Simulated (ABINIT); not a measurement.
Runs of ABINIT 10.8.3 (patched build) on TiBr2. Symmetry: P-3m1, No. 164, trigonal system. The conventional cell has a = 3.629 Å, b = 3.629 Å, c = 6.492 Å, α = 90.00°, β = 90.00°, γ = 120.00°. Br (site symmetry 3m) is surrounded by 3 Ti at 2.65 Å. Ti (site symmetry -3m) has 6 Br at 2.65 Å as nearest neighbours. 

```tsv
task	level	potentials or basis	cell	k mesh	cutoff (eV)	cell freedom (optcell)	optimiser (ionmov)	cutoff smearing ecutsm (Ha)	force stop (Ha/bohr)	bands in the sums	gap on the mesh (eV)	pressure (GPa)	largest force (eV/Å)
single point	LDA	PseudoDojo NC SR LDA v0.4.1 standard	as given	6 × 6 × 3	952	-	-	-	-	-	none	-	0.50
single point	LDA	PseudoDojo NC SR LDA v0.4.1 standard	cell relaxed	6 × 6 × 3	1143	-	-	-	-	-	none	0.0	-
single point	PBEsol	PseudoDojo NC SR PBEsol v0.4.1 standard	as given	6 × 6 × 3	1034	-	-	-	-	-	none	-4.2	0.34
relaxation of cell and atoms	LDA	PseudoDojo NC SR LDA v0.4.1 standard	relaxed	6 × 6 × 3	1143	2	2	0.5	2e-05	-	none	0.0	-
optical spectrum	PBEsol	PseudoDojo NC SR PBEsol v0.4.1 standard	as given	8 × 8 × 4, shifted	1034	-	-	-	-	25	-	(a)	0.34
```

Alike in all rows: no spin polarisation; smearing fermi-dirac 0.05 eV.

Q: Fill in the values left out.

A: (a) -4.1.

Caveats: the cell's inner coordinates are idealised or old, which leaves forces on the atoms (some runs); semilocal functionals often make such compounds metallic where correlation or magnetic order opens a gap, which also shifts bond lengths (some runs); this functional lacks dispersion, which binds the layers, so the pressure and a relaxed spacing across them are unreliable (some runs); the intraband (Drude) term is left out (some runs); spectra need much finer meshes, so this one isn't converged (some runs); independent-particle spectra lack excitons (some runs).

A k mesh can miss the band edges, and the runs leave out spin-orbit coupling on Br.

A gap of «none» marks a metal or a gap under the smearing width.

Cost: 5 timed runs behind this (inputs of 3 atoms) needed 29 s to 20 min of wall time each (median 63 s), on 1 to 4 threads or MPI ranks of Arm Neoverse V2 or Intel Xeon Platinum 8259CL (Skylake/Cascade Lake). Of these: LDA single point (2 runs), 29 to 59 s each on 1 to 4 threads or MPI ranks; PBEsol single point, 63 s on one thread; LDA cell relaxation, 20 min on one thread. Launch command of the longest: `abinit run.abi > log 2>&1`. Each time covers all that its run computed. The hosts were shared with other jobs, which can slow a run.
